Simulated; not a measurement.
# K2WO4: from the start to rest

Aim: in K2WO4, a database structure at a slightly changed volume, relax cell and atoms, then read levels, charges and fields where it ends.

Method: DFT, PBE, no spin polarisation, plane waves, PAW.

## Step 1: The structure

The structure is monoclinic, space group C2/m (No. 12). Conventional cell: a = 12.578 Å, b = 6.198 Å, c = 7.675 Å, α = 90.00°, β = 115.96°, γ = 90.00°. O (site symmetry m) has 1 W at 1.83 Å as nearest neighbours. W (site symmetry m) is surrounded by 4 O at 1.78 to 1.83 Å. O (site symmetry m) has 1 W at 1.78 Å as nearest neighbours. O (site symmetry 1) is surrounded by 1 W at 1.82 Å. Around K (site symmetry m) lie 6 O at 2.73 to 3.02 Å. K (site symmetry m) has 6 O at 2.75 to 2.94 Å as nearest neighbours.

Its coordinates follow in the input file.

It starts from an earlier solution of the starting cell (checkpoint.read).

## Step 2: The relaxation

Contents of input.yaml:

```yaml
crystal:
  lattice:
    - [0.0, 6.19787, 0.0]
    - [6.289239, -3.098935, 0.0]
    - [3.359682, 0.0, -6.9006]
  atoms:
    - { symbol: O, position: [0.336, 0.672, 0.623] }
    - { symbol: O, position: [0.664, 0.328, 0.377] }
    - { symbol: W, position: [0.1755, 0.351, 0.7725] }
    - { symbol: W, position: [0.8245, 0.649, 0.2275] }
    - { symbol: O, position: [0.084, 0.168, 0.649] }
    - { symbol: O, position: [0.916, 0.832, 0.351] }
    - { symbol: O, position: [0.38, 0.282, 0.926] }
    - { symbol: O, position: [0.098, 0.718, 0.074] }
    - { symbol: O, position: [0.62, 0.718, 0.074] }
    - { symbol: O, position: [0.902, 0.282, 0.926] }
    - { symbol: K, position: [0.846, 0.692, 0.741] }
    - { symbol: K, position: [0.154, 0.308, 0.259] }
    - { symbol: K, position: [0.51, 0.02, 0.765] }
    - { symbol: K, position: [0.49, 0.98, 0.235] }
  symmetry: { tolerance: 0.0003 }
kpoints:
  mp_grid: { grid: [4, 4, 3], shift: [0, 0, 0] }
magnetization:
  spin_polarized: false
scf:
  occupations: { method: fermi_dirac }
  lower_state_search: "off"
hamiltonian:
  pseudopotentials: { kind: paw }
  xc: pbe
basis:
  ecutwfc: 420
  fft_grid_basis: typed
relax:
  max_steps: 80
  cell: { p_target: 0.0 }
output:
  forces: true
  stress: true
  eigenvalues: true
  populations: true
  elf: true
  write_potential: true
  volumetric_format: npy
  dos:
    e_range: [-12, 8]
    de: 0.05
    projected: { site_lists: { K: [K], O: [O], W: [W] } }
  bader: false
checkpoint:
  read: saved_state
```

On the command line:

```console
$ dft run input.yaml --threads 2 --pin off --max-ram 3584MiB --backend cpu --events-out ev --progress --plain --runs-dir out
```

Output (excerpt; [...] marks lines left out):

```text
Warning: checkpoint.read: basis.xc_grid differs: saved 1, current 2 (points along each axis for each point of the dense box; where the key is left out runs that use forces, runs that use the stress, dielectric runs by a finite field, finite-displacement phonons, runs of [...]
Warning: RAYON_NUM_THREADS=2 ignored (pool sized by the plan → 2); use --threads N
[...]
Pseudopotentials: kind: paw
Pseudopotential: O, paw, valence charge 6, recommended cutoff 420 eV (normal), O.paw
Pseudopotential: W, paw, valence charge 14, recommended cutoff 420 eV (normal), W.paw
Pseudopotential: K, paw, valence charge 9, recommended cutoff 420 eV (normal), K.paw
Functional definition: PBE
[...]
Crystal: 14 atoms, lattice volume = 268.985 Å³
Basis set: ecut = 420 eV, 5287 PW (Γ), exchange–correlation on 90×96×108 points (8 copies of the dense FFT grid, shifted against one another)
Bands: 70, of which v1, the nominal top of the filled ones, is band 56 counted from 1 (55 counted from 0)
Symmetry: 4 space group operations
Space group: C2/m (ITA 12), of the structure as read, at distance tolerance 1.9e-3 Å
k-points: 17 of 48
[...]
SCF iter   1: F=—  HF=-31471.443902 eV  |F-HF|=—  |Δ(HF+E_count)|=         —  Δρ=4.57e-4  dr2=4.83e-4  ethr=3.35e-7  ⟨swp⟩=3.1  Hψ=7777  notcnv=0
[...]
relax step   1: F+E_penalty+E_count = -31471.44607794 eV  Δ(F+E_penalty+E_count) = +0.000e0 eV  max|allowed force component| = 1.709e0 eV/Å  Δτ_max = 0.0000 Å  P = -2.215 GPa  Ω = 268.985 Å³  (7 SCF iters, dr2 threshold 1.00e-7 eV, accepted)
[...]
relax step   5: F+E_penalty+E_count = -31471.65762059 eV  Δ(F+E_penalty+E_count) = -1.919e-4 eV  max|allowed force component| = 1.710e-2 eV/Å  Δτ_max = 0.0025 Å  P = +0.001 GPa  Ω = 270.296 Å³  energy of the carried Pulay correction = -2.904e-3 eV  (7 SCF iters, dr2 threshold 8.24e-8 eV, accepted)
[...]
relax step   6: F+E_penalty+E_count = -31471.65769943 eV  Δ(F+E_penalty+E_count) = -7.884e-5 eV  max|allowed force component| = 2.308e-3 eV/Å  Δτ_max = 0.0011 Å  P = +0.001 GPa  Ω = 270.273 Å³  energy of the carried Pulay correction = -2.852e-3 eV  (5 SCF iters, dr2 threshold 1.83e-8 eV, accepted)
```

## Step 3: The log goes on

The log, continued:

```text
Initial wavefunctions: pseudopotential atomic-orbital guess (no wavefunctions were taken with the density)
iter 1 solved again at ethr=1.05e-7 eV; its pass at ethr=3.10e-3 eV (dr2=1.17e-4 eV) is discarded
SCF iter   1: F=—  HF=-31471.660677 eV  |F-HF|=—  |Δ(HF+E_count)|=         —  Δρ=8.16e-5  dr2=1.34e-6  ethr=1.05e-7  ⟨swp⟩=3.5  Hψ=7889  notcnv=0
preconditioner: auto → Resta (q_TF=auto, 2.356 Å⁻¹)  ε∞=3.6  [insulator: Δε(μ)=4.566 eV  Ē_g=13.228 eV  σ=0.100 eV  W_gap=1.00  n_scr=64 (ndim 8)  ℏωp=21.2 eV  f_vac=0.130  D(μ)=0.00/eV (n_scr^D=0)  ε∞_Penn≈3.6]
SCF iter   2: F=—  HF=-31471.660982 eV  |F-HF|=—  |Δ(HF+E_count)|=   3.04e-4  Δρ=4.11e-5  dr2=4.32e-7  ethr=1.20e-9  ⟨swp⟩=2.0  Hψ=1990  notcnv=0
SCF iter   3: F=—  HF=-31471.661077 eV  |F-HF|=—  |Δ(HF+E_count)|=   9.55e-5  Δρ=1.46e-5  dr2=1.86e-7  ethr=3.86e-10  ⟨swp⟩=2.0  Hψ=1848  notcnv=0
SCF iter   4: F=—  HF=-31471.661087 eV  |F-HF|=—  |Δ(HF+E_count)|=   9.38e-6  Δρ=1.29e-6  dr2=1.49e-9  ethr=1.66e-10  ⟨swp⟩=2.0  Hψ=1630  notcnv=0
SCF iter   5: F=—  HF=-31471.661087 eV  |F-HF|=—  |Δ(HF+E_count)|=   2.88e-8  Δρ=3.87e-7  dr2=3.90e-10  ethr=1.33e-12  ⟨swp⟩=2.0  Hψ=1938  notcnv=0
SCF iter   6: F=—  HF=-31471.661087 eV  |F-HF|=—  |Δ(HF+E_count)|=   1.48e-9  Δρ=4.59e-7  dr2=5.47e-10  ethr=1.00e-12  ⟨swp⟩=8.2  Hψ=5974  notcnv=0
SCF iter   7: F=-31471.661087 eV  HF=-31471.661087 eV  |F-HF|=1.09e-11  |Δ(HF+E_count)|=  3.64e-11  Δρ=7.55e-8  dr2=1.20e-11  ethr=1.00e-12  ⟨swp⟩=4.6  Hψ=5624  notcnv=0
SCF 7 converged in 7 iterations: F = -31471.661087 eV  dr2 = 1.20e-11
relax step   7: F+E_penalty+E_count = -31471.66108658 eV  Δ(F+E_penalty+E_count) = -3.387e-3 eV  max|allowed force component| = 2.362e-3 eV/Å  Δτ_max = 0.0000 Å  P = +0.022 GPa  Ω = 270.273 Å³  stress off target by 5.32e-2 GPa  SCF on the basis re-selected at this cell (its energy is not comparable with the rows above)  (7 SCF iters)
basis re-selected at this cell: Δ(F+E_penalty+E_count) = -3.387e-3 eV, ΔP = +0.021 GPa vs the last step (what re-selecting the basis moved, of the pressure what is left beyond the Pulay correction that the steps carried, after the strain that the cell walked since its last selection, with what the two solves' SCF thresholds leave and, on support functions, any second-order correction that the steps lacked; it is no measure of the basis error at this ecutwfc). This SCF's stress stands 5.32e-2 GPa from its target on what of the cell is left free (relax.cell.stress_tol is 5.00e-2 GPa) and its largest allowed force component is 2.36e-3 eV/Å (relax.f_tol is 1.00e-2 eV/Å): not within both, so this SCF does not close the relaxation
Crystal: 14 atoms, lattice volume = 270.537 Å³
iter 1 solved again at ethr=8.07e-8 eV; its pass at ethr=3.10e-3 eV (dr2=9.03e-5 eV) is discarded
SCF iter   1: F=—  HF=-31471.660584 eV  |F-HF|=—  |Δ(HF+E_count)|=         —  Δρ=2.16e-4  dr2=5.97e-5  ethr=8.07e-8  ⟨swp⟩=3.0  Hψ=4925  notcnv=0
preconditioner: auto → Resta (q_TF=auto, 2.355 Å⁻¹)  ε∞=3.6  [insulator: Δε(μ)=4.564 eV  Ē_g=13.226 eV  σ=0.100 eV  W_gap=1.00  n_scr=64 (ndim 8)  ℏωp=21.2 eV  f_vac=0.131  D(μ)=0.00/eV (n_scr^D=0)  ε∞_Penn≈3.6]
SCF iter   2: F=—  HF=-31471.660605 eV  |F-HF|=—  |Δ(HF+E_count)|=   2.15e-5  Δρ=1.16e-4  dr2=1.71e-5  ethr=5.33e-8  ⟨swp⟩=1.0  Hψ=1190  notcnv=0
SCF iter   3: F=—  HF=-31471.660609 eV  |F-HF|=—  |Δ(HF+E_count)|=   3.36e-6  Δρ=7.61e-5  dr2=1.67e-5  ethr=1.53e-8  ⟨swp⟩=2.0  Hψ=1908  notcnv=0
SCF iter   4: F=—  HF=-31471.660610 eV  |F-HF|=—  |Δ(HF+E_count)|=   1.53e-6  Δρ=9.22e-6  dr2=2.70e-7  ethr=1.49e-8  ⟨swp⟩=2.0  Hψ=1512  notcnv=0
SCF iter   5: F=—  HF=-31471.660570 eV  |F-HF|=—  |Δ(HF+E_count)|=   4.02e-5  Δρ=4.27e-6  dr2=4.67e-8  ethr=2.41e-10  ⟨swp⟩=2.0  Hψ=1790  notcnv=0
SCF iter   6: F=—  HF=-31471.660570 eV  |F-HF|=—  |Δ(HF+E_count)|=   3.62e-8  Δρ=2.83e-6  dr2=2.01e-8  ethr=4.17e-11  ⟨swp⟩=2.0  Hψ=1819  notcnv=0
SCF iter   7: F=-31471.660570 eV  HF=-31471.660570 eV  |F-HF|=4.40e-10  |Δ(HF+E_count)|=   1.32e-9  Δρ=9.35e-7  dr2=2.77e-9  ethr=6.31e-12  ⟨swp⟩=5.2  Hψ=6695  notcnv=0
SCF 8 converged in 7 iterations: F = -31471.660570 eV  dr2 = 2.77e-9
relax step   8: F+E_penalty+E_count = -31471.66056999 eV  Δ(F+E_penalty+E_count) = +5.166e-4 eV  max|allowed force component| = 8.005e-3 eV/Å  Δτ_max = 0.0029 Å  P = +0.001 GPa  Ω = 270.537 Å³  energy of the carried Pulay correction = -5.845e-4 eV  (7 SCF iters, dr2 threshold 7.06e-9 eV, accepted)
iter 1 solved again at ethr=8.80e-8 eV; its pass at ethr=3.10e-3 eV (dr2=9.85e-5 eV) is discarded
SCF iter   1: F=—  HF=-31471.661083 eV  |F-HF|=—  |Δ(HF+E_count)|=         —  Δρ=2.02e-5  dr2=5.07e-8  ethr=8.80e-8  ⟨swp⟩=3.6  Hψ=7937  notcnv=0
preconditioner: auto → Resta (q_TF=auto, 2.355 Å⁻¹)  ε∞=3.6  [insulator: Δε(μ)=4.563 eV  Ē_g=13.227 eV  σ=0.100 eV  W_gap=1.00  n_scr=64 (ndim 8)  ℏωp=21.2 eV  f_vac=0.131  D(μ)=0.00/eV (n_scr^D=0)  ε∞_Penn≈3.6]
SCF iter   2: F=—  HF=-31471.661104 eV  |F-HF|=—  |Δ(HF+E_count)|=   2.08e-5  Δρ=1.02e-5  dr2=1.73e-8  ethr=4.53e-11  ⟨swp⟩=2.9  Hψ=2364  notcnv=0
SCF iter   3: F=—  HF=-31471.661112 eV  |F-HF|=—  |Δ(HF+E_count)|=   8.35e-6  Δρ=4.15e-6  dr2=4.91e-9  ethr=1.55e-11  ⟨swp⟩=2.0  Hψ=1801  notcnv=0
SCF iter   4: F=-31471.661114 eV  HF=-31471.661114 eV  |F-HF|=1.22e-9  |Δ(HF+E_count)|=   1.52e-6  Δρ=2.60e-7  dr2=1.06e-10  ethr=1.00e-12  ⟨swp⟩=7.4  Hψ=7184  notcnv=0
SCF 9 converged in 4 iterations: F = -31471.661114 eV  dr2 = 1.06e-10
relax step   9: F+E_penalty+E_count = -31471.66111353 eV  Δ(F+E_penalty+E_count) = -5.435e-4 eV  max|allowed force component| = 7.989e-3 eV/Å  Δτ_max = 0.0000 Å  P = +0.003 GPa  Ω = 270.537 Å³  stress off target by 1.54e-2 GPa  SCF on the basis re-selected at this cell (its energy is not comparable with the rows above)  (4 SCF iters)
basis re-selected at this cell: Δ(F+E_penalty+E_count) = -5.435e-4 eV, ΔP = +0.002 GPa vs the last step (what re-selecting the basis moved, of the pressure what is left beyond the Pulay correction that the steps carried, after the strain that the cell walked since its last selection, with what the two solves' SCF thresholds leave and, on support functions, any second-order correction that the steps lacked; it is no measure of the basis error at this ecutwfc). This SCF's stress stands 1.54e-2 GPa from its target on what of the cell is left free (relax.cell.stress_tol is 5.00e-2 GPa) and its largest allowed force component is 7.99e-3 eV/Å (relax.f_tol is 1.00e-2 eV/Å): within both
SCF converged after 4 iterations
Free energy (F): -31471.661114 eV
Harris-Foulkes:  -31471.661114 eV  (|F-HF|=1.22e-9)
Internal energy: -31471.661114 eV  (E = F + TS)
E sigma→0 (E₀):  -31471.661114 eV
Fermi energy:    5.650690 eV
--- Per-component energies (eV) ---
  E_band       = -1193.872577
  E_kinetic    = 3305.450843
  E_local      = -9000.703452  (includes V_loc(G=0)·N_el)
  E_nonlocal   = 433.080814
  E_hartree    = 3300.153097
  E_xc         = -1662.102872
  E_vxc        = -1885.402079  (∫ρ·V_xc dr)
  E_paw        = -21513.719663  (= ΣΔE_a)
  E_vpaw       = -646.624333  (= ΣTr[D̂ρ^β])
  E_aug_tail   = 0.019344  (compensation charges beyond the density's cutoff)
  E_ewald      = -6333.839224
  E_smearing   = -0.000000  (= −TS)
  E_closure    = -0.000000  (closes the sum)
  Σ components = -31471.661114   (vs F -31471.661114, Δ=0.00e0)
--- Forces (eV/Å), atoms counted from 1 ---
  atom   1  O     -0.00229142    -0.00000000    -0.00081280
  atom   2  O      0.00229142     0.00000000     0.00081280
  atom   3  W      0.00269834    -0.00000000     0.00798909
  atom   4  W     -0.00269834     0.00000000    -0.00798909
  atom   5  O      0.00053078     0.00000000    -0.00046159
  atom   6  O     -0.00053078    -0.00000000     0.00046159
  atom   7  O     -0.00057641     0.00225885    -0.00214278
  atom   8  O      0.00057641     0.00225885     0.00214278
  atom   9  O      0.00057641    -0.00225885     0.00214278
  atom  10  O     -0.00057641    -0.00225885    -0.00214278
  atom  11  K      0.00081939    -0.00000000     0.00007109
  atom  12  K     -0.00081939     0.00000000    -0.00007109
  atom  13  K      0.00103281     0.00000000    -0.00055788
  atom  14  K     -0.00103281    -0.00000000     0.00055788
  max |Σ_I F_I| component: 4.34e-19 eV/Å
--- Stress (GPa, compression-positive) ---
       -0.004702       0.000000      -0.001323
        0.000000       0.015444      -0.000000
       -0.001323      -0.000000      -0.003065
  P = ⅓ Tr σ = 0.0026 GPa (0.026 kbar)
--- Band table (eV; the first three rows and the last of 17) ---
  k-point 0: bands = ["-69.6745", "-69.6744", "-34.1625", "-34.1625", "-34.1518", "-34.1511", "-34.1405", "-34.1388", "-24.2554", "-24.2247", "-24.1526", "-24.1456", "-12.9751", "-12.8577", "-12.4348", "-12.3769", "-12.3534", "-12.3330", "-12.3095", "-12.2637", "-7.8525", "-7.8512", "-7.8088", "-7.7619", "-7.7369", "-7.6527", "-7.6423", "-7.6384", "-7.6178", "-7.6169", "-7.5853", "-7.5676", "0.0965", "0.1281", "0.1578", "0.2615", "0.2835", "0.4029", "0.4131", "0.4654", "0.4749", "0.5046", "0.8329", "1.0027", "1.9541", "2.1277", "2.1944", "2.3892", "2.4856", "2.6588", "2.7358", "2.8834", "2.9328", "2.9595", "2.9973", "3.0843", "7.7805", "8.2472", "8.3981", "8.5112", "8.7004", "9.7198", "9.7240", "9.8632", "9.9683", "10.2972", "10.4811", "11.1364", "11.5391", "11.5790"]
  k-point 1: bands = ["-69.6745", "-69.6744", "-34.1627", "-34.1623", "-34.1516", "-34.1512", "-34.1405", "-34.1388", "-24.2523", "-24.2278", "-24.1511", "-24.1469", "-12.9734", "-12.8990", "-12.4013", "-12.3682", "-12.3532", "-12.3332", "-12.3075", "-12.2661", "-7.8406", "-7.8344", "-7.8191", "-7.7643", "-7.7382", "-7.6477", "-7.6474", "-7.6337", "-7.6275", "-7.6095", "-7.5863", "-7.5781", "0.0722", "0.1221", "0.1980", "0.2630", "0.2689", "0.3593", "0.4003", "0.4038", "0.4158", "0.4960", "0.9002", "1.0700", "2.0570", "2.1777", "2.2040", "2.3547", "2.4510", "2.6443", "2.7429", "2.8354", "2.8815", "2.9697", "3.0054", "3.0863", "8.0966", "8.3053", "8.4746", "8.5855", "8.7223", "9.6695", "9.7312", "9.8252", "9.8998", "10.1795", "10.3453", "10.3709", "11.6668", "11.7466"]
  k-point 2: bands = ["-69.6745", "-69.6744", "-34.1627", "-34.1623", "-34.1517", "-34.1512", "-34.1405", "-34.1388", "-24.2545", "-24.2245", "-24.1524", "-24.1467", "-12.9719", "-12.8932", "-12.4114", "-12.3889", "-12.3666", "-12.3131", "-12.2969", "-12.2574", "-7.8492", "-7.8394", "-7.8083", "-7.7494", "-7.7320", "-7.6604", "-7.6523", "-7.6405", "-7.6314", "-7.6173", "-7.5886", "-7.5673", "0.0521", "0.0881", "0.2387", "0.2632", "0.2947", "0.3527", "0.3678", "0.4223", "0.4591", "0.4885", "0.9726", "1.0205", "2.1105", "2.1216", "2.1778", "2.3177", "2.4817", "2.5543", "2.8029", "2.8331", "2.9127", "2.9520", "3.0259", "3.0825", "8.2439", "8.3445", "8.4472", "8.5809", "8.6761", "9.4151", "9.7369", "9.7532", "10.0143", "10.2086", "10.2953", "10.9576", "11.2412", "11.5967"]
  k-point 16: bands = ["-69.6745", "-69.6744", "-34.1627", "-34.1624", "-34.1516", "-34.1513", "-34.1405", "-34.1388", "-24.2503", "-24.2259", "-24.1534", "-24.1480", "-12.9593", "-12.8899", "-12.4271", "-12.3686", "-12.3541", "-12.3445", "-12.2963", "-12.2764", "-7.8463", "-7.8012", "-7.7807", "-7.7746", "-7.7331", "-7.6666", "-7.6550", "-7.6363", "-7.6176", "-7.6109", "-7.5899", "-7.5767", "0.0007", "0.0308", "0.0877", "0.1594", "0.2573", "0.3420", "0.3964", "0.4091", "0.4734", "0.5106", "1.1086", "1.1783", "2.1480", "2.1487", "2.3320", "2.3468", "2.4483", "2.5952", "2.7289", "2.8004", "2.8530", "2.8642", "2.9501", "3.0893", "8.4523", "8.5217", "8.5728", "8.5846", "9.2673", "9.3986", "9.6423", "9.9363", "9.9995", "10.1654", "10.2710", "10.5106", "11.0828", "11.2850"]
--- Relaxed structure (7 steps of the walk, 7 accepted, 2 SCFs on fresh bases) ---
  F+E_penalty+E_count = -31471.66111353 eV   max|allowed force component| = 7.989e-3 eV/Å   (the final SCF, on the basis selected at the relaxed cell)
  cell:  # Å, volume = 270.5374 Å³
    - [3.808291407239021e-18, 6.2553638417149084, 1.4678574779091624e-18]
    - [6.274146419575394, -3.1276819208574542, -0.017403860097172503]
    - [3.3707152595406926, 4.300752967706044e-19, -6.902536886946278]
  atoms:
    - { symbol: O, position: [0.33415923691694394, 0.6683184738338879, 0.6154200673111923] }
    - { symbol: O, position: [0.6658407630830561, 0.3316815261661123, 0.38457993268880775] }
    - { symbol: W, position: [0.17727403365073655, 0.3545480673014731, 0.7710863761075978] }
    - { symbol: W, position: [0.8227259663492634, 0.645451932698527, 0.2289136238924022] }
    - { symbol: O, position: [0.09134953869922255, 0.1826990773984451, 0.6359686562423236] }
    - { symbol: O, position: [0.9086504613007775, 0.8173009226015551, 0.3640313437576765] }
    - { symbol: O, position: [0.3778275029477712, 0.2867821861103139, 0.9206421774888001] }
    - { symbol: O, position: [0.09104531683745726, 0.7132178138896861, 0.0793578225112] }
    - { symbol: O, position: [0.6221724970522289, 0.7132178138896861, 0.0793578225112] }
    - { symbol: O, position: [0.9089546831625428, 0.2867821861103139, 0.9206421774888001] }
    - { symbol: K, position: [0.8443855698989103, 0.6887711397978209, 0.7488404709902885] }
    - { symbol: K, position: [0.1556144301010894, 0.3112288602021788, 0.25115952900971156] }
    - { symbol: K, position: [0.5088925501271089, 0.01778510025421781, 0.7666427683922579] }
    - { symbol: K, position: [0.4911074498728912, 0.9822148997457824, 0.23335723160774208] }
--- Löwdin populations: 14 sites ---
  site symbol       q [e]
     0      O      6.7591
     1      O      6.7591
     2      W     12.2744
     3      W     12.2744
     4      O      6.7635
     5      O      6.7635
     6      O      6.7552
     7      O      6.7552
     8      O      6.7552
     9      O      6.7552
    10      K      8.1909
    11      K      8.1909
    12      K      8.1896
    13      K      8.1896
  spilling = 0.005574 (of n_electrons = 112.000000)
```

It took 1.8 min on 2 threads of an Arm CPU, shared host; peak memory 0.73 GiB.

Relaxation path:

```csv
step,energy from step 1 (eV/cell),largest force component (eV/Å),pressure (GPa),volume (Å³)
1,0.0000,1.7088,-2.21,268.98
2,-0.0969,1.3910,-0.22,272.76
3,-0.2059,0.2249,-0.21,270.97
4,-0.2114,0.0363,0.00,270.30
5,-0.2115,0.0171,0.00,270.30
6,-0.2116,0.0023,0.00,270.27
7,-0.2150,0.0024,0.02,270.27
8,-0.2145,0.0080,0.00,270.54
9,-0.2150,0.0080,0.00,270.54
```

Step 1 is the start. Steps 7, 9 repeat the geometry before on a plane-wave basis chosen anew for that cell, so the energy can jump there without any move; the table keeps such jumps.

| input's cell | before | after | change |
| --- | --- | --- | --- |
| a (Å) | 6.198 | 6.255 | +0.9 % |
| b (Å) | 7.011 | 7.011 | -0.0 % |
| c (Å) | 7.675 | 7.682 | +0.1 % |
| α (°) | 66.88 | 66.74 | -0.14° |
| γ (°) | 116.23 | 116.50 | +0.27° |
| volume (Å³/atom) | 19.21 | 19.32 | +0.6 % |

The largest move, 0.10 Å, apart from the change of the cell, is shared by several atoms, O5 among them.

## Step 4: States by energy

Counts of states in windows (eV from the Fermi level; tetrahedra), total and projected:

```csv
from,to,total,O p,W d
-6.0,-5.5,4.17,2.55,1.24
-5.5,-5.0,15.83,9.78,5.28
-5.0,-4.5,3.08,2.66,0.03
-4.5,-4.0,0.91,0.78,0.01
-4.0,-3.5,2.00,1.87,0.01
-3.5,-3.0,9.70,9.20,0.02
-3.0,-2.5,11.82,11.62,0.01
-2.5,-2.0,0.45,0.45,0.00
-2.0,-1.5,0.00,0.00,0.00
-1.5,-1.0,0.00,0.00,0.00
-1.0,-0.5,0.00,0.00,0.00
-0.5,0.0,0.00,0.00,0.00
0.0,0.5,0.00,0.00,0.00
0.5,1.0,0.00,0.00,0.00
1.0,1.5,0.00,0.00,0.00
1.5,2.0,0.00,0.00,0.00
2.0,2.5,0.07,0.01,0.01
2.5,3.0,7.32,2.40,3.79
3.0,3.5,1.97,0.55,0.75
```

On the mesh the valence top lies at -2.43 eV and the conduction bottom at 2.13 eV on this scale.

## Step 5: How the electrons are shared

Gathered by element (positive charge: electrons given up): Löwdin charges also hold the electrons that the projection spills.

```csv
element,atoms,Löwdin charge (e)
O,8,-0.76 to -0.75
W,2,+1.72
K,4,+0.81
```

The Löwdin projection spills 0.6 % of the electrons and depends on the orbitals chosen; where it disagrees with Bader's partition, neither is an observable.

(Part 1 of 2 ends here.)
